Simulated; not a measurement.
**Si: symmetry broken, then relaxed**

Level of theory: DFT PBE, scalar-relativistic, plane waves, PAW. Cutoff 420 eV, Γ-centred 6×6×6 k-points, Gaussian smearing of 0.15 eV. No spin polarisation. Energies are free energies at this smearing, counted from the undisturbed cell; pressure is positive in compression.

Zero of the scan (relaxed at this level; this form isn't the usual structure):

```
CELL_PARAMETERS angstrom
4.72207 2.72629 1.88753
-4.72207 2.72629 1.88753
0.00000 -5.45257 1.88753
ATOMIC_POSITIONS crystal
Si 0.01983 0.71792 0.52171
Si 0.98017 0.28208 0.47829
Si 0.71400 0.71400 0.71400
Si 0.28208 0.47829 0.98017
Si 0.47829 0.98017 0.28208
Si 0.71792 0.52171 0.01983
Si 0.28600 0.28600 0.28600
Si 0.52171 0.01983 0.71792
```

The atoms are displaced (Å, in the unstrained cell):

```
atom ux uy uz
 Si1  -0.059  -0.043   0.092
 Si2  -0.031  -0.067  -0.083
 Si3   0.039   0.015  -0.065
 Si4   0.003  -0.053   0.077
 Si5  -0.011   0.012  -0.025
 Si6  -0.008   0.050   0.049
 Si7   0.045   0.043  -0.037
 Si8   0.020   0.043  -0.008
```

The cell is strained by (0.0561, -0.0648, -0.0805, -0.0494, 0.0710, 0.0669) (xx, yy, zz, yz, xz, xy; engineering shear). The atoms are then relaxed in that fixed cell.

How much of the energy do the atoms recover?

The disturbance cost 251.5 meV/atom, and 132.8 meV/atom remain in the strained cell. The final space group reads P-1 (tolerance 0.05 Å).

Final structure:

```
Si
1.0
     5.14501    2.66082    1.83591
    -4.82861    2.34495    1.50059
    -0.11535   -5.14558    1.87020
Si
8
Cartesian
  -3.4263 -0.9626 2.2018
  3.6282 0.8219 3.0044
  0.0932 -0.0048 3.7977
  -0.8563 -3.1651 2.9635
  -2.3602 2.1142 2.7519
  1.0576 3.0251 2.2434
  0.1074 -0.1351 1.4099
  2.5606 -2.2528 2.4541
```

The relaxation, step by step (energy from the first step):

```
step  ΔE (meV/atom) largest force component (eV/Å) pressure (GPa)
   1            0.0                           2.462             n/a
   2         -104.9                           0.735             n/a
   3         -117.6                           0.180             n/a
   4         -118.0                           0.075             n/a
   5         -118.7                           0.012             n/a
   6         -118.8                           0.001             n/a
```

Frames along the relaxation (Å, eV/Å):

```xyz
8
Lattice="5.145 2.661 1.836 -4.829 2.345 1.501 -0.115 -5.146 1.870" Properties=species:S:1:pos:R:3:forces:R:3 pbc="T T T" step=1
Si   -3.485   -0.992    2.173    0.092    0.505   -0.272
Si    3.588    0.746    3.041    1.308    0.868    1.496
Si    0.183   -0.083    3.659   -1.455    0.838    1.794
Si   -0.967   -3.223    3.141    0.847    2.260   -2.190
Si   -2.317    2.131    2.853   -2.061    0.671   -0.297
Si    1.168    3.077    2.181   -0.306   -1.556    0.626
Si    0.106    0.002    1.456    0.599   -2.462   -1.754
Si    2.528   -2.219    2.323    0.977   -1.125    0.597
8
Lattice="5.145 2.661 1.836 -4.829 2.345 1.501 -0.115 -5.146 1.870" Properties=species:S:1:pos:R:3:forces:R:3 pbc="T T T" step=2
Si   -3.483   -0.988    2.212    0.123    0.065   -0.187
Si    3.623    0.828    3.033    0.295    0.326    0.422
Si    0.104   -0.069    3.727   -0.414    0.355    0.557
Si   -0.899   -3.172    3.010    0.424    0.561   -0.465
Si   -2.313    2.137    2.805   -0.735    0.121   -0.160
Si    1.109    3.025    2.236   -0.213   -0.442    0.068
Si    0.124   -0.077    1.408    0.128   -0.696   -0.490
Si    2.539   -2.242    2.397    0.392   -0.288    0.255
8
Lattice="5.145 2.661 1.836 -4.829 2.345 1.501 -0.115 -5.146 1.870" Properties=species:S:1:pos:R:3:forces:R:3 pbc="T T T" step=3
Si   -3.423   -0.949    2.200    0.000   -0.046    0.169
Si    3.617    0.804    3.016   -0.005    0.054   -0.180
Si    0.120   -0.009    3.781   -0.086    0.019    0.106
Si   -0.851   -3.152    2.974   -0.113   -0.115    0.095
Si   -2.385    2.122    2.749    0.127   -0.069    0.020
Si    1.065    3.017    2.242    0.088    0.108   -0.097
Si    0.077   -0.136    1.407    0.095   -0.007   -0.086
Si    2.585   -2.255    2.458   -0.107    0.055   -0.026
8
Lattice="5.145 2.661 1.836 -4.829 2.345 1.501 -0.115 -5.146 1.870" Properties=species:S:1:pos:R:3:forces:R:3 pbc="T T T" step=4
Si   -3.403   -0.972    2.174   -0.025   -0.017   -0.008
Si    3.657    0.815    2.980   -0.016   -0.004    0.035
Si    0.090    0.000    3.861    0.013   -0.025   -0.070
Si   -0.873   -3.175    2.951    0.009    0.025   -0.023
Si   -2.369    2.130    2.740   -0.010   -0.003    0.024
Si    1.046    3.012    2.223   -0.002    0.039    0.005
Si    0.105   -0.126    1.468    0.007   -0.025   -0.040
Si    2.550   -2.243    2.430    0.023    0.009    0.075
8
Lattice="5.145 2.661 1.836 -4.829 2.345 1.501 -0.115 -5.146 1.870" Properties=species:S:1:pos:R:3:forces:R:3 pbc="T T T" step=5
Si   -3.423   -0.962    2.199   -0.001    0.000   -0.002
Si    3.631    0.822    3.001   -0.003    0.001    0.005
Si    0.094   -0.004    3.804   -0.001   -0.004   -0.012
Si   -0.859   -3.166    2.961   -0.001   -0.004    0.002
Si   -2.361    2.114    2.751    0.000    0.003   -0.001
Si    1.055    3.024    2.241    0.008    0.003    0.005
Si    0.108   -0.135    1.416   -0.001    0.005   -0.001
Si    2.560   -2.252    2.453    0.000   -0.003    0.004
8
Lattice="5.145 2.661 1.836 -4.829 2.345 1.501 -0.115 -5.146 1.870" Properties=species:S:1:pos:R:3:forces:R:3 pbc="T T T" step=6
Si   -3.426   -0.963    2.202    0.000    0.000    0.000
Si    3.628    0.822    3.004   -0.001    0.001    0.001
Si    0.093   -0.005    3.798    0.000   -0.001    0.000
Si   -0.856   -3.165    2.963   -0.001    0.001   -0.001
Si   -2.360    2.114    2.752    0.001   -0.001    0.000
Si    1.058    3.025    2.243    0.000    0.000   -0.001
Si    0.107   -0.135    1.410    0.000    0.000   -0.001
Si    2.561   -2.253    2.454    0.000   -0.001    0.000
```

Cost: 3 runs of about 2.7 core-minutes in all, on Intel Xeon Platinum 8559C (Emerald Rapids) (shared hosts).